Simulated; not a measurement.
The cell is COD entry 9008997, as deposited and not checked against the literature; nothing was relaxed. The listed cell was then made from it by scaling, straining or moving an atom.

An input for BN: DFT, PBE, PAW with the program's default frozen-core files, scalar-relativistic.

Command: `dft run input.yaml --threads 1 --pin off --max-ram 4096MiB --backend cpu --events-out ev --progress --plain --runs-dir out` The run took 1.9 s on 1 thread of Arm Neoverse V1, on a shared host, peak memory 0.3 GiB.

```yaml
crystal:
  lattice:
    - [2.4701498301, 0.0, 0.0]
    - [-1.2350749151, 2.139212504, 0.0]
    - [0.0, 0.0, 6.5711727478]
  atoms:
    - { symbol: B, position: [0.3333333333, 0.6666666667, 0.25] }
    - { symbol: B, position: [0.6666666667, 0.3333333333, 0.75] }
    - { symbol: "N", position: [0.3333333333, 0.6666666667, 0.75] }
    - { symbol: "N", position: [0.6666666667, 0.3333333333, 0.25] }
kpoints:
  mp_grid: { grid: [11, 11, 4] }
scf:
  occupations: { method: fermi_dirac, width: 0.02 }
hamiltonian:
  xc: pbe
  pseudopotentials: { kind: paw }
output:
  forces: true
  stress: true
  eigenvalues: true
  efg: { contact_densities: true }
```

The results part of the log:

```
SCF 1 converged in 6 iterations: F = -1084.731781 eV  dr2 = 1.68e-10
  greatest PAW one-centre occupation: 0.802 electrons in one spin orbital (limit 2), on the N atom at site 3 (counted from 0), in its partial waves of l = 0
SCF converged after 6 iterations
Free energy (F): -1084.731781 eV
Harris-Foulkes:  -1084.731781 eV  (|F-HF|=2.24e-10)
Internal energy: -1084.731781 eV  (E = F + TS)
E sigma→0 (E₀):  -1084.731781 eV
Fermi energy:    7.333085 eV
--- Per-component energies (eV) ---
  E_band       = -33.833335
  E_kinetic    = 371.174570
  E_local      = -691.183933  (includes V_loc(G=0)·N_el)
  E_nonlocal   = 116.608073
  E_hartree    = 223.014620
  E_xc         = -185.497598
  E_vxc        = -230.205812  (∫ρ·V_xc dr)
  E_paw        = -414.151365  (= ΣΔE_a)
  E_vpaw       = -46.255973  (= ΣTr[D̂ρ^β])
  E_aug_tail   = 0.000196  (compensation charges beyond the density's cutoff)
  E_ewald      = -504.696344
  E_smearing   = -0.000000  (= −TS)
  E_closure    = -0.000000  (closes the sum)
  Σ components = -1084.731781   (vs F -1084.731781, Δ=0.00e0)
--- Forces (eV/Å), atoms counted from 1 ---
  atom   1  B      0.00000000     0.00000000     0.00000000
  atom   2  B     -0.00000000    -0.00000000     0.00000000
  atom   3  N     -0.00000000    -0.00000000     0.00000000
  atom   4  N      0.00000000    -0.00000000     0.00000000
  max |Σ_I F_I| component: 9.25e-18 eV/Å
--- Stress (GPa, compression-positive) ---
       19.562957       0.000000       0.000000
       -0.000000      19.562957       0.000000
        0.000000       0.000000       3.422445
  P = ⅓ Tr σ = 14.1828 GPa (141.828 kbar)
--- PAW observables at the nuclei: V_zz in 10²¹ V/m², potentials from the cell's mean, atoms counted from 1 ---
  atom   1  B  V_zz =    +2.895802   η = 0.0000   by run symmetry: allowed
            electrostatic potential = -322.981405 V   contact ρ = 487.025047 e/Å³
  atom   2  B  V_zz =    +2.895802   η = 0.0000   by run symmetry: allowed
            electrostatic potential = -322.981405 V   contact ρ = 487.025047 e/Å³
  atom   3  N  V_zz =    +0.068015   η = 0.0000   by run symmetry: allowed
            electrostatic potential = -512.712200 V   contact ρ = 1411.214907 e/Å³
  atom   4  N  V_zz =    +0.068015   η = 0.0000   by run symmetry: allowed
            electrostatic potential = -512.712200 V   contact ρ = 1411.214907 e/Å³
--- Band table (eV; the first three rows and the last of 48) ---
  k-point 0: bands = ["-12.9467", "-12.6322", "-1.3601", "0.8447", "3.8229", "3.8229", "3.8608", "3.8608", "10.4279", "15.6860", "17.0217", "17.0217"]
  k-point 1: bands = ["-12.9033", "-12.6810", "-1.0916", "0.4453", "3.8285", "3.8285", "3.8552", "3.8552", "11.1570", "14.7738", "17.0398", "17.0398"]
  k-point 2: bands = ["-12.7948", "-12.7948", "-0.3844", "-0.3844", "3.8421", "3.8421", "3.8421", "3.8421", "12.8965", "12.8965", "17.0849", "17.0849"]
  k-point 47: bands = ["-9.0362", "-9.0362", "-3.1708", "-3.1708", "-1.7658", "-1.7658", "4.9827", "4.9827", "9.9110", "9.9110", "17.4167", "17.4167"]
```
